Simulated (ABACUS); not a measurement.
# TaC (Fm-3m) in ABACUS: a series of runs

One crystal, TaC, is run at these levels: PBE; tasks: band structure, equation of state.

Everything below comes from runs of ABACUS 3.10.1. Logs are shortened: lines on timing, memory, paths and dates and some standing lists are left out, and cuts for length are marked.

**1. The structure**

It takes space group Fm-3m (No. 225, cubic). Conventional cell: a = 4.446 Å, b = 4.446 Å, c = 4.446 Å, α = 90.00°, β = 90.00°, γ = 90.00°. Around Ta (site symmetry m-3m) lie 6 C at 2.22 Å. C (site symmetry m-3m) has 6 Ta at 2.22 Å as nearest neighbours.

**2. Band structure, PBE**

INPUT

```
INPUT_PARAMETERS
suffix              TaC
calculation         nscf
basis_type          lcao
pseudo_dir          ./
orbital_dir         ./
symmetry            -1
dft_functional      pbe
ecutwfc             100.0
pseudo_rcut         10
nspin               1
nbands              26
ks_solver           genelpa
smearing_method     fd
smearing_sigma      0.00367493
scf_thr             1e-07
scf_nmax            100
mixing_type         broyden
mixing_beta         0.7
init_chg            file
out_band            1
```

STRU

```
ATOMIC_SPECIES
Ta 180.9479 Ta.upf
C 12.0110 C.upf

NUMERICAL_ORBITAL
Ta_confined-atom_7au_3s2p2d2f.orb
C_confined-atom_6au_2s2p1d.orb

LATTICE_CONSTANT
1.8897261246

LATTICE_VECTORS
0.0000000000 2.2230000000 2.2230000000
2.2230000000 0.0000000000 2.2230000000
2.2230000000 2.2230000000 0.0000000000

ATOMIC_POSITIONS
Cartesian

Ta
0.0
1
0.0000000000 0.0000000000 0.0000000000 1 1 1

C
0.0
1
2.2230000000 2.2230000000 2.2230000000 1 1 1
```

KPT

```
K_POINTS
12
Line
0.00000000 0.00000000 0.00000000 10 // G
0.50000000 0.00000000 0.50000000 10 // X
0.50000000 0.25000000 0.75000000 10 // W
0.37500000 0.37500000 0.75000000 10 // K
0.00000000 0.00000000 0.00000000 10 // G
0.50000000 0.50000000 0.50000000 10 // L
0.62500000 0.25000000 0.62500000 10 // U
0.50000000 0.25000000 0.75000000 10 // W
0.50000000 0.50000000 0.50000000 10 // L
0.37500000 0.37500000 0.75000000 1 // K
0.62500000 0.25000000 0.62500000 10 // U
0.50000000 0.00000000 0.50000000 1 // X
```

Potentials or basis: unnamed-code NC PBE, DZP LCAO (the cutoffs set its grid).

Launch:

```sh
$ OMP_NUM_THREADS=1 mpirun -np 4 abacus > log
```

running log:

```text
[... set-up lines left out ...]
 LCAO ALGORITHM --------------- ION=   1  ELEC=   1--------------------------------
[... levels at 102 k points of this process ...]

 Density error is 0.00000000000
----------------------------------------------------------
     Energy           Rydberg                 eV
----------------------------------------------------------
 E_KohnSham     -604.9451464297      -8230.7009688885
 E_KS(sigma->0) -604.9449395611      -8230.6981542970
 E_Harris       -604.9451464297      -8230.7009688885
 E_band         10.2292831677        139.1765375365
 E_one_elec     -203.4918387293      -2768.6485032157
 E_Hartree      135.9816354940       1850.1250660779
 E_xc           -102.8683302595      -1399.5954352755
 E_Ewald        -434.5661991977      -5912.5764672923
 E_entropy(-TS) -0.0004137372        -0.0056291828
 E_descf        0.0000000000         0.0000000000
 E_exx          0.0000000000         0.0000000000
 E_Fermi        1.9492041985         26.5202836649
----------------------------------------------------------

 charge density convergence is achieved
 final etot is -8230.7009689 eV
 EFERMI = 26.520283665 eV

 STATE ENERGY(eV) AND OCCUPATIONS    NSPIN == 1
 1/102 kpoint (Cartesian) = 0.0000 0.0000 0.0000 (611 pws)
       1       -41.9913      0.0196078
       2       -8.23083      0.0196078
       3       -8.23083      0.0196078
       4       -8.23083      0.0196078
       5        6.17332      0.0196078
       6        6.19745      0.0196078
[... 18 lines left out ...]
      25        51.1938        0.00000
      26        53.3385        0.00000

 2/102 kpoint (Cartesian) = 0.0000 0.022492 0.0000 (624 pws)
       1       -41.9898      0.0196078
       2       -8.24868      0.0196078
       3       -8.23718      0.0196078
       4       -8.23718      0.0196078
       5        6.17412      0.0196078
       6        6.19780      0.0196078
[... 18 lines left out ...]
      25        51.2789        0.00000
      26        52.4364        0.00000

 3/102 kpoint (Cartesian) = 0.0000 0.044984 0.0000 (629 pws)
       1       -41.9853      0.0196078
       2       -8.29994      0.0196078
       3       -8.25558      0.0196078
       4       -8.25558      0.0196078
       5        6.17645      0.0196078
       6        6.19888      0.0196078
[... 18 lines left out ...]
      25        50.2764        0.00000
      26        51.5223        0.00000

 4/102 kpoint (Cartesian) = 0.0000 0.067476 0.0000 (628 pws)
       1       -41.9782      0.0196078
       2       -8.37807      0.0196078
       3       -8.28417      0.0196078
       4       -8.28417      0.0196078
       5        6.18011      0.0196078
       6        6.20079      0.0196078
[... 18 lines left out ...]
      25        47.6439        0.00000
      26        51.9024        0.00000

 5/102 kpoint (Cartesian) = 0.0000 0.089969 0.0000 (623 pws)
       1       -41.9694      0.0196078
       2       -8.47358      0.0196078
       3       -8.32008      0.0196078
       4       -8.32008      0.0196078
       5        6.18478      0.0196078
       6        6.20363      0.0196078
[... 18 lines left out ...]
      25        45.1221        0.00000
      26        52.4092        0.00000

 6/102 kpoint (Cartesian) = 0.0000 0.11246 0.0000 (622 pws)
       1       -41.9596      0.0196078
       2       -8.57576      0.0196078
       3       -8.35972      0.0196078
       4       -8.35972      0.0196078
       5        6.19001      0.0196078
       6        6.20738      0.0196078
[... 18 lines left out ...]
      25        44.0692        0.00000
      26        52.4136        0.00000

[... levels at 96 further k points ...]

 --------------------------------------------
 !FINAL_ETOT_IS -8230.700968888459 eV
 --------------------------------------------

 Output bands in file: OUT.TaC/BANDS_1.dat
```

Run time: 0.93 s. Hardware: 4 MPI ranks of Intel Xeon Platinum 8488C (Sapphire Rapids), shared host; peak memory 0.4 GiB.

Levels at the corners of the path, in eV from the Fermi level:
| point | band 13 | band 14 | band 15 | band 16 | band 17 | band 18 |
| --- | --- | --- | --- | --- | --- | --- |
| Γ | -1.32 | -1.32 | -1.32 | -0.43 | -0.43 | -0.43 |
| X | -4.57 | -4.56 | -1.71 | -1.71 | 2.66 | 4.15 |
| W | -5.27 | -4.97 | -4.97 | 1.67 | 1.67 | 4.17 |
| K | -5.88 | -4.86 | -3.81 | -0.56 | 3.20 | 4.07 |
| Γ | -1.32 | -1.32 | -1.32 | -0.43 | -0.43 | -0.43 |
| L | -8.74 | -5.48 | -5.48 | 2.80 | 2.80 | 3.84 |
| U | -5.88 | -4.86 | -3.81 | -0.56 | 3.20 | 4.07 |
| W | -5.27 | -4.97 | -4.97 | 1.67 | 1.67 | 4.17 |
| L | -8.74 | -5.48 | -5.48 | 2.80 | 2.80 | 3.84 |
| K | -5.88 | -4.86 | -3.81 | -0.56 | 3.20 | 4.07 |
| U | -5.88 | -4.86 | -3.81 | -0.56 | 3.20 | 4.07 |
| X | -4.57 | -4.56 | -1.71 | -1.71 | 2.66 | 4.15 |

Caveat: the atomic orbitals were generated for these runs and aren't a published set; the density is read from an earlier self-consistent run, whose mesh may be coarse; spin-orbit coupling is left out, which moves the levels of the heavy elements; the basis of atomic orbitals isn't converged, which shifts pressures, moduli and gaps.

**3. Equation of state, PBE, 10.33 Å³/atom (volume scaled by 0.94)**

run_abacus.py

```python
"""ABACUS run from a structure file: ASE reads it, the script writes STRU, KPT and INPUT."""
import re
import subprocess
from ase.io import read
from ase.units import Bohr

atoms = read("TaC.cif")
atoms = atoms[(-atoms.numbers).argsort(kind="stable")]  # ABACUS lists atoms element by element
pseudo = {'Ta': 'Ta.upf', 'C': 'C.upf'}
orbital = {'Ta': 'Ta_confined-atom_7au_3s2p2d2f.orb', 'C': 'C_confined-atom_6au_2s2p1d.orb'}
magmoms = None
kmesh = [9, 9, 9]
params = {
    'suffix': 'TaC',
    'calculation': 'scf',
    'basis_type': 'lcao',
    'pseudo_dir': './',
    'orbital_dir': './',
    'symmetry': 1,
    'dft_functional': 'pbe',
    'ecutwfc': 100,
    'pseudo_rcut': 10,
    'nspin': 1,
    'nbands': 20,
    'ks_solver': 'genelpa',
    'smearing_method': 'fd',
    'smearing_sigma': 0.00367493,
    'scf_thr': 1e-07,
    'scf_nmax': 100,
    'mixing_type': 'broyden',
    'mixing_beta': 0.7,
    'cal_force': 1,
    'cal_stress': 1,
    'out_mul': 1,
}

symbols = atoms.get_chemical_symbols()
elements = list(dict.fromkeys(symbols))
lines = ["ATOMIC_SPECIES"] + [f"{e} {atoms.get_masses()[symbols.index(e)]:.4f} {pseudo[e]}" for e in elements]
if orbital:
    lines += ["", "NUMERICAL_ORBITAL"] + [orbital[e] for e in elements]
lines += ["", "LATTICE_CONSTANT", f"{1 / Bohr:.10f}", "", "LATTICE_VECTORS"]
lines += [" ".join(f"{x:.10f}" for x in v) for v in atoms.cell]
lines += ["", "ATOMIC_POSITIONS", "Direct"]
for e in elements:
    lines += ["", e, "0.0", str(symbols.count(e))]
    for i, p in enumerate(atoms.get_scaled_positions(wrap=False)):
        if symbols[i] == e:
            mag = "" if magmoms is None else " mag " + " ".join(str(x) for x in (magmoms[i] if isinstance(magmoms[i], list) else [magmoms[i]]))
            lines.append(" ".join(f"{x:.10f}" for x in p) + " 1 1 1" + mag)
open("STRU", "w").write("\n".join(lines) + "\n")
open("KPT", "w").write("K_POINTS\n0\nGamma\n%d %d %d 0 0 0\n" % tuple(kmesh))
open("INPUT", "w").write("INPUT_PARAMETERS\n" + "".join(f"{k:<20s}{v}\n" for k, v in params.items()))

done = subprocess.run(['mpirun', '-np', '4', 'abacus'])
if done.returncode:
    raise SystemExit(done.returncode)
log = open("OUT.TaC/running_scf.log").read()
print("final energy (eV):", re.findall(r"FINAL_ETOT_IS (\S+)", log))
```

TaC.cif

```cif
data_TaC
_cell_length_a 3.07961962
_cell_length_b 3.07961962
_cell_length_c 3.07961962
_cell_angle_alpha 60.00000000
_cell_angle_beta 60.00000000
_cell_angle_gamma 60.00000000
_space_group_name_H-M_alt 'P1'
_space_group_name_Hall 'P 1'
_space_group_IT_number 1
loop_
_space_group_symop_operation_xyz
'x,y,z'
loop_
_atom_site_label
_atom_site_type_symbol
_atom_site_symmetry_multiplicity
_atom_site_Wyckoff_symbol
_atom_site_fract_x
_atom_site_fract_y
_atom_site_fract_z
_atom_site_occupancy
Ta1 Ta 1 a 0.0000000000 0.0000000000 0.0000000000 1
C1 C 1 a 0.5000000000 0.5000000000 0.5000000000 1
```

Potentials or basis: unnamed-code NC PBE, DZP LCAO (the cutoffs set its grid).

Launch:

```sh
$ OMP_NUM_THREADS=1 python run_abacus.py > log
```

Wall time 6.8 s (4 MPI ranks of Intel Xeon Platinum 8488C (Sapphire Rapids), shared host); peak memory 0.48 GiB.

The run converged. Its results:

| Property | Result |
| --- | --- |
| Free energy | -8231.8826 eV |
| Pressure | 33.0 GPa |
| Band gap on the k mesh | none (metal or under the smearing width) |
| Mulliken charges | Ta +0.65; C -0.65 e |

Caveat: the atomic orbitals were generated for these runs and aren't a published set; Mulliken charges move with the basis; the basis of atomic orbitals isn't converged, which shifts pressures, moduli and gaps.

**4. Equation of state, PBE, 10.77 Å³/atom (volume scaled by 0.98)**

run_abacus.py is that of step 3.

TaC.cif, as its differences from that of step 3:

```diff
@@ -1,5 +1,5 @@
 data_TaC
-_cell_length_a 3.07961962
-_cell_length_b 3.07961962
-_cell_length_c 3.07961962
+_cell_length_a 3.12269681
+_cell_length_b 3.12269681
+_cell_length_c 3.12269681
 _cell_angle_alpha 60.00000000
```

Launch:

```sh
$ OMP_NUM_THREADS=1 python run_abacus.py > log
```

It took 6.5 s on 4 MPI ranks of Intel Xeon Platinum 8488C (Sapphire Rapids), shared host; peak memory 0.44 GiB.

It converged, with:

- Free energy: -8232.0146 eV
- Pressure: 15.6 GPa
- Band gap on the k mesh: none (metal or under the smearing width)
- Mulliken charges: Ta +0.61; C -0.61 e

Caveat: the atomic orbitals were generated for these runs and aren't a published set; Mulliken charges move with the basis; the basis of atomic orbitals isn't converged, which shifts pressures, moduli and gaps.

**5. Equation of state, PBE, 11.21 Å³/atom (volume scaled by 1.02)**

run_abacus.py is that of step 4.

TaC.cif, as its differences from that of step 4:

```diff
@@ -1,5 +1,5 @@
 data_TaC
-_cell_length_a 3.12269681
-_cell_length_b 3.12269681
-_cell_length_c 3.12269681
+_cell_length_a 3.16461720
+_cell_length_b 3.16461720
+_cell_length_c 3.16461720
 _cell_angle_alpha 60.00000000
```

Launch:

```sh
$ OMP_NUM_THREADS=1 python run_abacus.py > log
```

Run time: 6.2 s. Hardware: 4 MPI ranks of Intel Xeon Platinum 8488C (Sapphire Rapids), shared host; peak memory 0.44 GiB.

Results (log left out):

| Item | Value |
| --- | --- |
| Free energy | -8232.0596 eV |
| Pressure | 1.4 GPa |
| Band gap on the k mesh | none (metal or under the smearing width) |
| Mulliken charges | Ta +0.58; C -0.58 e |

Caveat: the atomic orbitals were generated for these runs and aren't a published set; Mulliken charges move with the basis; the basis of atomic orbitals isn't converged, which shifts pressures, moduli and gaps.

**6. Equation of state, PBE, 11.64 Å³/atom (volume scaled by 1.06)**

run_abacus.py is that of step 5.

TaC.cif, as its differences from that of step 5:

```diff
@@ -1,5 +1,5 @@
 data_TaC
-_cell_length_a 3.16461720
-_cell_length_b 3.16461720
-_cell_length_c 3.16461720
+_cell_length_a 3.20545548
+_cell_length_b 3.20545548
+_cell_length_c 3.20545548
 _cell_angle_alpha 60.00000000
```

Potentials or basis: unnamed-code NC PBE, DZP LCAO (the cutoffs set its grid).

Launch:

```sh
$ OMP_NUM_THREADS=1 python run_abacus.py > log
```

It took 6.2 s on 4 MPI ranks of Intel Xeon Platinum 8488C (Sapphire Rapids), shared host; peak memory 0.44 GiB.

The run converged. Its results:

* Free energy: -8232.0348 eV
* Pressure: -10.2 GPa
* Band gap on the k mesh: none (metal or under the smearing width)
* Mulliken charges: Ta +0.56; C -0.56 e

Caveat: the atomic orbitals were generated for these runs and aren't a published set; Mulliken charges move with the basis; the basis of atomic orbitals isn't converged, which shifts pressures, moduli and gaps.

**7. Equation of state, PBE**

Potentials or basis: unnamed-code NC PBE, DZP LCAO (the cutoffs set its grid).

This step only gathers the single runs of the series.

What came out:

* Equilibrium volume: 11.25 Å³/atom
* Bulk modulus: 318 GPa
* Pressure derivative of the bulk modulus: 4.5 (rough: it moves with the points fitted)

Energy against volume, from the lowest point:
| volume (Å³/atom) | energy (meV/atom) |
| --- | --- |
| 10.326 | 88.51 |
| 10.766 | 22.53 |
| 11.205 | 0.00 |
| 11.645 | 12.44 |

Caveat: the atomic orbitals were generated for these runs and aren't a published set; the basis of atomic orbitals isn't converged, which shifts pressures, moduli and gaps. Zero-point motion and thermal expansion aren't in these numbers.
